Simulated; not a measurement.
# Ni3Pt (Pm-3m): reference runs

How does Ni3Pt come out in PBEsol? The cell is run as given and disturbed.

All numbers are computed with an electronic-structure code; they aren't measurements. Logs are shortened: lines on timing, memory, paths and dates and some standing lists are left out, and cuts for length are marked.

### Step 1. Starting point

It takes space group Pm-3m (No. 221, cubic). The conventional cell has a = 3.625 Å, b = 3.625 Å, c = 3.625 Å, α = 90.00°, β = 90.00°, γ = 90.00°. Pt (site symmetry m-3m) is surrounded by 12 Ni at 2.56 Å. Around Ni (site symmetry 4/mmm) lie 4 Pt at 2.56 Å and 8 Ni at 2.56 Å.

The cell comes from a database or a generator and needn't be the stable form of this composition.

### Step 2. Single point, PBEsol, collinear spin, ferromagnetic start

Input file input.yaml:

```yaml
crystal:
  lattice:
    - [3.62456679, 0.0, 0.0]
    - [0.0, 3.62456679, 0.0]
    - [0.0, 0.0, 3.62456679]
  atoms:
    - { symbol: Pt, position: [0.0, 0.0, 0.0] }
    - { symbol: Ni, position: [0.5, 0.5, 0.0], spin: 1.0 }
    - { symbol: Ni, position: [0.0, 0.5, 0.5], spin: 1.0 }
    - { symbol: Ni, position: [0.5, 0.0, 0.5], spin: 1.0 }
hamiltonian:
  xc: pbesol
  pseudopotentials: { kind: paw }
magnetization:
  spin_polarized: true
kpoints:
  mp_grid: { grid: [7, 7, 7] }
scf:
  occupations: { method: fermi_dirac, width: 0.05 }
output:
  forces: true
  stress: true
  eigenvalues: true
```

Potentials or basis: built-in PAW.

The run is started by

```
$ dft run input.yaml --threads 2 --pin off --max-ram 5632MiB --backend cpu --events-out ev --progress --plain --runs-dir out
```

Output:

```text
Warning: RAYON_NUM_THREADS=2 ignored (pool sized by the plan → 2); use --threads N
Engine: dft, aarch64-unknown-linux-gnu
Pseudopotentials: kind: paw
Pseudopotential: Pt, paw, valence charge 18, recommended cutoff 420 eV (normal), Pt.paw
Pseudopotential: Ni, paw, valence charge 18, recommended cutoff 420 eV (normal), Ni.paw
Functional definition: PBEsol
  exchange = pbesol_x
  correlation = pbesol_c
Crystal: 4 atoms, lattice volume = 47.618 Å³
Basis set: ecut = 420 eV, 925 PW (Γ), exchange–correlation on 50×50×50 points (8 copies of the dense FFT grid, shifted against one another)
Bands: 45, of which v1, the nominal top of the filled ones, is band 36 counted from 1 (35 counted from 0)
Symmetry: 48 space group operations
Space group: Pm-3m (ITA 221), of the structure as read, at distance tolerance 3.6e-5 Å
Magnetic group: BNS 221.92 (UNI 1594), of the structure as read, at distance tolerance 3.6e-5 Å
k-points: 20 of 343
Non-local potential: Pt, projectors of the file, l = 0: 3, l = 1: 2, l = 2: 2, l = 3: 1
Non-local potential: Ni, projectors of the file, l = 0: 3, l = 1: 2, l = 2: 3, l = 3: 1
PAW form: soft (Blöchl's): semilocal exchange-correlation on the pseudo side does not see the compensation charge
PAW frozen core: Pt, regenerated for the run's functional, and the local potential with it (the file was generated under x = pbe(κ = 0.804, μ = 0.2195149727645171), c = pbe(β = 0.06672455060314922))
PAW frozen core: Ni, regenerated for the run's functional, and the local potential with it (the file was generated under x = pbe(κ = 0.804, μ = 0.2195149727645171), c = pbe(β = 0.06672455060314922))
PAW one-centre angular grid: Pt, 590 points (default); XC on 64 Gauss nodes
PAW one-centre angular grid: Ni, 590 points (default); XC on 64 Gauss nodes
Initial density: superposition of atomic densities (chi_scale 0.1, normalization cell)
Starting moments: Σ|m| = 3 μB on 3 of 4 sites
[... 15 lines left out ...]
SCF iter  10: F=—  HF=-29799.013227 eV  |F-HF|=—  |Δ(HF+E_count)|=   4.54e-4  Δρ=1.68e-4 (↑1.68e-4 ↓1.09e-4)  dr2=2.03e-5  dr2_m=7.98e-7  M=2.079 μB ∫|m|=2.338 μB  β_m=0.85  ethr=1.25e-6  ⟨swp⟩=2.4  Hψ=2760  notcnv=0  defer=81
SCF iter  11: F=—  HF=-29799.013223 eV  |F-HF|=—  |Δ(HF+E_count)|=   4.70e-6  Δρ=5.45e-5 (↑4.15e-5 ↓5.45e-5)  dr2=3.75e-6  dr2_m=2.61e-8  M=2.079 μB ∫|m|=2.339 μB  β_m=0.92  ethr=2.81e-8  ⟨swp⟩=2.5  Hψ=2900  notcnv=0  defer=81
SCF iter  12: F=—  HF=-29799.013222 eV  |F-HF|=—  |Δ(HF+E_count)|=   5.96e-7  Δρ=9.13e-6 (↑9.13e-6 ↓6.99e-6)  dr2=1.01e-7  dr2_m=1.51e-9  M=2.079 μB ∫|m|=2.339 μB  β_m=0.96  ethr=5.21e-9  ⟨swp⟩=2.4  Hψ=2384  notcnv=0  defer=81
SCF iter  13: F=-29799.013222 eV  HF=-29799.013222 eV  |F-HF|=4.92e-9  |Δ(HF+E_count)|=   2.82e-8  Δρ=2.35e-6 (↑1.70e-6 ↓2.35e-6)  dr2=7.10e-9  dr2_m=8.72e-11  M=2.079 μB ∫|m|=2.339 μB  ethr=1.39e-10  ⟨swp⟩=8.4  Hψ=8100  notcnv=0
SCF 1 converged in 13 iterations: F = -29799.013222 eV  dr2 = 7.10e-9
SCF converged after 13 iterations
Magnetization: 2.0791 μB (37.0396 up, 34.9604 down)
Absolute magnetization: 2.3413 μB (∫|ρ↑−ρ↓|, with the PAW one-centre terms)
Spin contamination: 0.0202 ħ² per cell (⟨S²⟩ above its minimum at these occupations)
Per-site moments (μB) at R_I (Å): [(0.2912422567651625, 1.0572192493799297), (0.6320583010190031, 1.0572192493799297), (0.6320583010190023, 1.0572192493799297), (0.6320583010190026, 1.0572192493799297)]
Free energy (F): -29799.013222 eV
Harris-Foulkes:  -29799.013222 eV  (|F-HF|=4.92e-9)
Internal energy: -29798.957032 eV  (E = F + TS)
E sigma→0 (E₀):  -29798.985127 eV
Entropy (-TS):   -0.056190 eV (-14.048 meV/atom)
Fermi energy:    19.713867 eV
--- Per-component energies (eV) ---
  E_band       = -959.869059
  E_kinetic    = 1485.566326
  E_local      = -11896.005507  (includes V_loc(G=0)·N_el)
  E_nonlocal   = 2115.177608
  E_hartree    = 4915.442998
  E_xc         = -513.888724
  E_vxc        = -630.539365  (∫ρ·V_xc dr)
  E_paw        = -14103.006243  (= ΣΔE_a)
  E_vpaw       = -1864.949562  (= ΣTr[D̂ρ^β])
  E_aug_tail   = 0.001782  (compensation charges beyond the density's cutoff)
  E_ewald      = -11803.124121
  E_core_change = 0.878848  (= ΣΔE_core)
  E_smearing   = -0.056190  (= −TS)
  E_closure    = 0.000000  (closes the sum)
  Σ components = -29799.013222   (vs F -29799.013222, Δ=0.00e0)
--- Forces (eV/Å), atoms counted from 1 ---
  atom   1  Pt    -0.00000000    -0.00000000     0.00000000
  atom   2  Ni     0.00000000    -0.00000000    -0.00000000
  atom   3  Ni     0.00000000     0.00000000     0.00000000
  atom   4  Ni     0.00000000    -0.00000000     0.00000000
  max |Σ_I F_I| component: 3.48e-28 eV/Å
--- Stress (GPa, compression-positive) ---
       -5.037226       0.000000       0.000000
        0.000000      -5.037226       0.000000
        0.000000       0.000000      -5.037226
  P = ⅓ Tr σ = -5.0372 GPa (-50.372 kbar)
--- Band table (eV; the first three rows and the last of 40) ---
  k-point 0 ↑: bands = ["-83.5385", "-83.5157", "-83.5157", "-78.9808", "-44.1143", "-44.1143", "-44.1143", "-44.0644", "-44.0644", "-44.0644", "-43.9937", "-43.9937", "-43.9937", "-33.1734", "-33.1734", "-33.1734", "10.1195", "13.6487", "13.6487", "14.6074", "14.6074", "14.6074", "15.2592", "17.1791", "17.1791", "17.1791", "18.4199", "18.4199", "19.0617", "19.1719", "19.1719", "19.1719", "19.4459", "19.4459", "19.8267", "19.8267", "19.8267", "21.8245", "21.8245", "21.8245", "27.9145", "29.9603", "29.9603", "32.1222", "32.1222"]
  k-point 1 ↑: bands = ["-83.5375", "-83.5167", "-83.5157", "-78.9808", "-44.1113", "-44.1113", "-44.1096", "-44.0653", "-44.0653", "-44.0646", "-43.9986", "-43.9958", "-43.9958", "-33.1758", "-33.1736", "-33.1736", "10.3900", "13.7742", "13.7934", "14.6850", "14.7094", "14.7094", "15.3404", "17.0793", "17.2533", "17.2533", "18.3232", "18.4552", "18.7335", "18.7335", "18.9714", "19.1721", "19.2751", "19.3475", "19.3493", "19.3493", "19.8209", "20.7092", "22.7892", "22.7892", "28.3957", "29.7008", "30.9604", "32.0015", "32.0057"]
  k-point 2 ↑: bands = ["-83.5347", "-83.5194", "-83.5157", "-78.9808", "-44.1036", "-44.1036", "-44.0973", "-44.0680", "-44.0680", "-44.0651", "-44.0113", "-44.0006", "-44.0006", "-33.1813", "-33.1740", "-33.1740", "11.1546", "14.0457", "14.0891", "14.8875", "15.0025", "15.0025", "15.5780", "16.8260", "17.4450", "17.4450", "17.7573", "17.7573", "18.0536", "18.5430", "18.6853", "18.7163", "18.8484", "18.8484", "18.9581", "19.1621", "19.1726", "19.8089", "24.5200", "24.5200", "28.7363", "29.1661", "30.6782", "30.6782", "31.4078"]
  k-point 19 ↓: bands = ["-82.7388", "-82.7376", "-82.7376", "-78.8048", "-43.3583", "-43.3570", "-43.3570", "-43.3487", "-43.2654", "-43.2654", "-43.2647", "-43.2156", "-43.2156", "-32.9687", "-32.9681", "-32.9681", "13.8689", "13.9763", "13.9763", "14.8960", "16.6196", "16.6196", "17.5924", "17.7677", "17.7677", "17.8892", "17.8892", "18.0005", "18.4616", "18.6041", "18.6214", "18.6214", "19.7231", "19.7645", "19.7645", "20.0066", "20.0066", "20.6791", "20.6791", "20.7491", "25.0740", "26.6035", "26.6035", "27.2912", "38.2632"]
```

It took 5.2 s on 2 threads of Arm Neoverse V1, shared host; peak memory 0.42 GiB.

What came out:

- Free energy: -29799.0132 eV
- Pressure: -5.0 GPa
- Band gap on the k mesh: none (metal or under the smearing width)
- Net moment: 2.08 μB per cell
- Absolute moment: 2.34 μB per cell
- Site moments: Pt +0.29; Ni +0.63 μB

Levels at points of the mesh, in eV from the Fermi level:
Spin up:
| k point | band 34 | band 35 | band 36 | band 37 | band 38 | band 39 | band 40 | band 41 |
| --- | --- | --- | --- | --- | --- | --- | --- | --- |
| (0.00, 0.00, 0.00) | -0.27 | 0.11 | 0.11 | 0.11 | 2.11 | 2.11 | 2.11 | 8.20 |
Spin down:
| k point | band 31 | band 32 | band 33 | band 34 | band 35 | band 36 | band 37 | band 38 | band 39 | band 40 |
| --- | --- | --- | --- | --- | --- | --- | --- | --- | --- | --- |
| (0.00, 0.00, 0.00) | 0.21 | 0.21 | 0.26 | 0.26 | 0.74 | 0.74 | 0.74 | 2.10 | 2.10 | 2.10 |

Caveat: the PAW data sets come from PBE, with cores solved anew for the run's functional, which leaves a small shift of forces and pressure.

### Step 3. Single point, PBEsol, collinear spin, ferromagnetic start (atoms moved at random, drawn with an rms of 0.05 Å)

Input file input.yaml:

```yaml
crystal:
  lattice:
    - [3.62456679, 0.0, 0.0]
    - [0.0, 3.62456679, 0.0]
    - [0.0, 0.0, 3.62456679]
  atoms:
    - { symbol: Pt, position: [0.009041, 0.018842, 0.017561] }
    - { symbol: Ni, position: [0.509548, 0.511962, 0.006566], spin: 1.0 }
    - { symbol: Ni, position: [-0.001445, 0.504841, 0.497265], spin: 1.0 }
    - { symbol: Ni, position: [0.519502, -0.00391, 0.512277], spin: 1.0 }
hamiltonian:
  xc: pbesol
  pseudopotentials: { kind: paw }
magnetization:
  spin_polarized: true
kpoints:
  mp_grid: { grid: [7, 7, 7] }
scf:
  occupations: { method: fermi_dirac, width: 0.05 }
output:
  forces: true
  stress: true
  eigenvalues: true
```

Potentials or basis: built-in PAW.

The run is started by

```
$ dft run input.yaml --threads 2 --pin off --max-ram 5632MiB --backend cpu --events-out ev --progress --plain --runs-dir out
```

Output:

```text
Warning: RAYON_NUM_THREADS=2 ignored (pool sized by the plan → 2); use --threads N
[... 7 set-up lines as earlier in the session ...]
Crystal: 4 atoms, lattice volume = 47.618 Å³
Basis set: ecut = 420 eV, 925 PW (Γ), exchange–correlation on 50×50×50 points (8 copies of the dense FFT grid, shifted against one another)
Bands: 45, of which v1, the nominal top of the filled ones, is band 36 counted from 1 (35 counted from 0)
Symmetry: 1 space group operations
Space group: P1 (ITA 1), of the structure as read, at distance tolerance 3.6e-5 Å
Magnetic group: BNS 1.1 (UNI 1), of the structure as read, at distance tolerance 3.6e-5 Å
k-points: 172 of 343 (time reversal used)
[... 8 set-up lines as earlier in the session ...]
Starting moments: Σ|m| = 3 μB on 3 of 4 sites
Initial wavefunctions: pseudopotential atomic-orbital guess
Functional: x = pbesol(κ = 0.804, μ = 0.12345679012345678), c = pbesol(β = 0.046)
SCF iter   1: F=—  HF=-29796.667151 eV  |F-HF|=—  |Δ(HF+E_count)|=         —  Δρ=6.37e-2 (↑5.08e-2 ↓6.37e-2)  dr2=8.39e0  dr2_m=9.35e-2  M=2.578 μB ∫|m|=2.664 μB  β_m=0.30  ethr=3.10e-3  ⟨swp⟩=5.8  Hψ=51213  notcnv=0  defer=40
Mixer restart at iter 1: flushing history
preconditioner: auto → Kerker (q_TF=auto, 2.923 Å⁻¹)  [metal: Δε(μ)=0.011 eV  Ē_g=8.722 eV  σ=0.050 eV  W_gap=0.05  n_scr=18 (ndim 8)  ℏωp=34.0 eV  f_vac=0.000  D(μ)=7.41/eV (n_scr^D=122)]
spin=Collinear: Kerker preconditioning applied to the charge; magnetization (m = ρ↑ − ρ↓) channel mixes plain (no charge-response kernel on spin).
[... 8 lines left out ...]
SCF iter   9: F=—  HF=-29798.957547 eV  |F-HF|=—  |Δ(HF+E_count)|=   1.38e-3  Δρ=1.11e-3 (↑4.95e-4 ↓1.11e-3)  dr2=4.86e-4  dr2_m=8.31e-5  M=2.083 μB ∫|m|=2.341 μB  β_m=0.82  ethr=2.39e-6  ⟨swp⟩=2.5  Hψ=25977  notcnv=0  defer=744
SCF iter  10: F=—  HF=-29798.958700 eV  |F-HF|=—  |Δ(HF+E_count)|=   1.15e-3  Δρ=6.66e-4 (↑3.16e-4 ↓6.66e-4)  dr2=2.85e-4  dr2_m=1.55e-5  M=2.090 μB ∫|m|=2.348 μB  β_m=0.63  ethr=6.76e-7  ⟨swp⟩=2.0  Hψ=25247  notcnv=0  defer=744
SCF iter  11: F=—  HF=-29798.958676 eV  |F-HF|=—  |Δ(HF+E_count)|=   2.33e-5  Δρ=1.29e-4 (↑8.07e-5 ↓1.29e-4)  dr2=8.83e-6  dr2_m=1.32e-6  M=2.090 μB ∫|m|=2.348 μB  β_m=0.67  ethr=3.96e-7  ⟨swp⟩=2.0  Hψ=19903  notcnv=0  defer=744
SCF iter  12: F=—  HF=-29798.958682 eV  |F-HF|=—  |Δ(HF+E_count)|=   5.81e-6  Δρ=8.94e-5 (↑4.06e-5 ↓8.94e-5)  dr2=4.95e-6  dr2_m=6.59e-7  M=2.090 μB ∫|m|=2.348 μB  β_m=0.83  ethr=1.23e-8  ⟨swp⟩=2.1  Hψ=25121  notcnv=0  defer=744
SCF iter  13: F=—  HF=-29798.958684 eV  |F-HF|=—  |Δ(HF+E_count)|=   1.68e-6  Δρ=1.08e-4 (↑5.07e-5 ↓1.08e-4)  dr2=8.30e-6  dr2_m=4.23e-7  M=2.090 μB ∫|m|=2.348 μB  β_m=0.62  ethr=6.87e-9  ⟨swp⟩=2.1  Hψ=21018  notcnv=0  defer=744
SCF iter  14: F=—  HF=-29798.958683 eV  |F-HF|=—  |Δ(HF+E_count)|=   8.06e-7  Δρ=2.40e-5 (↑1.41e-5 ↓2.40e-5)  dr2=6.55e-7  dr2_m=2.20e-8  M=2.090 μB ∫|m|=2.348 μB  β_m=0.66  ethr=6.87e-9  ⟨swp⟩=2.0  Hψ=19806  notcnv=0  defer=744
SCF iter  15: F=—  HF=-29798.958683 eV  |F-HF|=—  |Δ(HF+E_count)|=   1.20e-7  Δρ=1.39e-5 (↑5.54e-6 ↓1.39e-5)  dr2=1.07e-7  dr2_m=1.53e-8  M=2.090 μB ∫|m|=2.349 μB  β_m=0.83  ethr=9.10e-10  ⟨swp⟩=2.2  Hψ=18474  notcnv=0  defer=744
SCF iter  16: F=—  HF=-29798.958683 eV  |F-HF|=—  |Δ(HF+E_count)|=   8.19e-9  Δρ=5.29e-6 (↑2.70e-6 ↓5.29e-6)  dr2=2.32e-8  dr2_m=1.02e-9  M=2.090 μB ∫|m|=2.349 μB  β_m=0.82  ethr=1.48e-10  ⟨swp⟩=1.6  Hψ=18133  notcnv=0  defer=744
SCF iter  17: F=-29798.958683 eV  HF=-29798.958683 eV  |F-HF|=9.92e-9  |Δ(HF+E_count)|=   1.44e-9  Δρ=4.11e-6 (↑1.18e-6 ↓4.11e-6)  dr2=1.11e-8  dr2_m=1.00e-9  M=2.091 μB ∫|m|=2.349 μB  ethr=3.22e-11  ⟨swp⟩=7.8  Hψ=61304  notcnv=0
SCF 1 converged in 17 iterations: F = -29798.958683 eV  dr2 = 1.11e-8
SCF converged after 17 iterations
Magnetization: 2.0905 μB (37.0453 up, 34.9547 down)
Absolute magnetization: 2.3508 μB (∫|ρ↑−ρ↓|, with the PAW one-centre terms)
Spin contamination: 0.0203 ħ² per cell (⟨S²⟩ above its minimum at these occupations)
Per-site moments (μB) at R_I (Å): [(0.291555914613114, 1.0211018584245781), (0.6351049171856992, 1.0345641164518058), (0.6385450061081867, 1.0211018584245781), (0.6366607456037652, 1.02614848068729)]
Free energy (F): -29798.958683 eV
Harris-Foulkes:  -29798.958683 eV  (|F-HF|=9.92e-9)
Internal energy: -29798.902323 eV  (E = F + TS)
E sigma→0 (E₀):  -29798.930503 eV
Entropy (-TS):   -0.056360 eV (-14.090 meV/atom)
Fermi energy:    19.718193 eV
--- Per-component energies (eV) ---
  E_band       = -960.061358
  E_kinetic    = 1485.807683
  E_local      = -11909.211698  (includes V_loc(G=0)·N_el)
  E_nonlocal   = 2115.241632
  E_hartree    = 4921.851439
  E_xc         = -513.955095
  E_vxc        = -630.627229  (∫ρ·V_xc dr)
  E_paw        = -14103.030100  (= ΣΔE_a)
  E_vpaw       = -1864.976747  (= ΣTr[D̂ρ^β])
  E_aug_tail   = 0.001758  (compensation charges beyond the density's cutoff)
  E_ewald      = -11796.486790
  E_core_change = 0.878848  (= ΣΔE_core)
  E_smearing   = -0.056360  (= −TS)
  E_closure    = 0.000000  (closes the sum)
  Σ components = -29798.958683   (vs F -29798.958683, Δ=0.00e0)
--- Forces (eV/Å), atoms counted from 1 ---
  atom   1  Pt     0.25822134    -0.51430933    -0.62038977
  atom   2  Ni    -0.10802271    -0.01023440    -0.03189460
  atom   3  Ni     0.32761674     0.26374792     0.61071480
  atom   4  Ni    -0.47782092     0.26079323     0.04156554
  max |Σ_I F_I| component: 5.55e-6 eV/Å
--- Stress (GPa, compression-positive) ---
       -4.685187      -0.135176      -0.091555
       -0.135176      -4.035114       0.410706
       -0.091555       0.410706      -4.272677
  P = ⅓ Tr σ = -4.3310 GPa (-43.310 kbar)
--- Band table (eV; the first three rows and the last of 344) ---
  k-point 0 ↑: bands = ["-83.5426", "-83.5204", "-83.5144", "-78.9842", "-44.1251", "-44.1185", "-44.1134", "-44.0729", "-44.0678", "-44.0612", "-43.9973", "-43.9938", "-43.9929", "-33.1829", "-33.1759", "-33.1746", "10.1201", "13.6429", "13.6495", "14.5976", "14.6025", "14.6146", "15.2560", "17.1582", "17.1759", "17.1810", "18.4106", "18.4134", "19.0508", "19.1579", "19.1671", "19.1683", "19.3998", "19.4355", "19.8019", "19.8093", "19.8244", "21.8372", "21.8452", "21.8838", "27.8973", "29.9089", "29.9275", "32.1455", "32.1611"]
  k-point 1 ↑: bands = ["-83.5417", "-83.5205", "-83.5151", "-78.9842", "-44.1225", "-44.1146", "-44.1102", "-44.0739", "-44.0673", "-44.0617", "-44.0008", "-43.9981", "-43.9941", "-33.1843", "-33.1768", "-33.1751", "10.3905", "13.7709", "13.7889", "14.6624", "14.7039", "14.7264", "15.3382", "17.0679", "17.2419", "17.2508", "18.3075", "18.4416", "18.6959", "18.7363", "18.9652", "19.1492", "19.2392", "19.3308", "19.3457", "19.3990", "19.8185", "20.7394", "22.7966", "22.8063", "28.3783", "29.6515", "30.9267", "31.9939", "32.0381"]
  k-point 2 ↑: bands = ["-83.5396", "-83.5207", "-83.5170", "-78.9842", "-44.1164", "-44.1048", "-44.1013", "-44.0761", "-44.0664", "-44.0632", "-44.0130", "-44.0039", "-43.9984", "-33.1883", "-33.1785", "-33.1757", "11.1545", "14.0395", "14.0837", "14.8629", "14.9889", "15.0129", "15.5793", "16.8139", "17.4140", "17.4393", "17.7373", "17.7524", "18.0455", "18.5193", "18.6192", "18.7277", "18.8497", "18.8640", "19.0403", "19.1725", "19.1787", "19.8090", "24.5097", "24.5252", "28.7072", "29.1134", "30.6927", "30.7339", "31.4208"]
  k-point 171 ↓: bands = ["-82.7455", "-82.7390", "-82.7285", "-78.8066", "-43.3440", "-43.3330", "-43.3297", "-43.3139", "-43.3001", "-43.2840", "-43.2770", "-43.2324", "-43.2271", "-32.9734", "-32.9705", "-32.9638", "12.6649", "14.0543", "14.8385", "15.3048", "15.5014", "15.8791", "16.4758", "16.9789", "17.2825", "17.5045", "17.5456", "18.0018", "18.3101", "18.6499", "18.7879", "18.8623", "18.9794", "19.4117", "19.6028", "19.6706", "19.7913", "20.0661", "25.0622", "25.3182", "26.7261", "27.2684", "31.5832", "31.7858", "33.0111"]
```

Wall time 81 s (2 threads of Arm Neoverse V1, shared host); peak memory 0.78 GiB.

Results:

* Free energy: -29798.9587 eV
* Pressure: -4.3 GPa
* Largest force: 0.846 eV/Å
* Band gap on the k mesh: none (metal or under the smearing width)
* Net moment: 2.09 μB per cell
* Absolute moment: 2.35 μB per cell
* Site moments: Pt +0.29; Ni +0.64 μB

Forces on the atoms (eV/Å):
```
Pt   0.258 -0.514 -0.620
Ni  -0.108 -0.010 -0.032
Ni   0.328  0.264  0.611
Ni  -0.478  0.261  0.042
```

Stress tensor (GPa, compression positive):
```
-4.69 -0.14 -0.09
-0.14 -4.04  0.41
-0.09  0.41 -4.27
```

Caveat: the PAW data sets come from PBE, with cores solved anew for the run's functional, which leaves a small shift of forces and pressure. Spin-orbit coupling is left out, which matters for the levels of Pt.
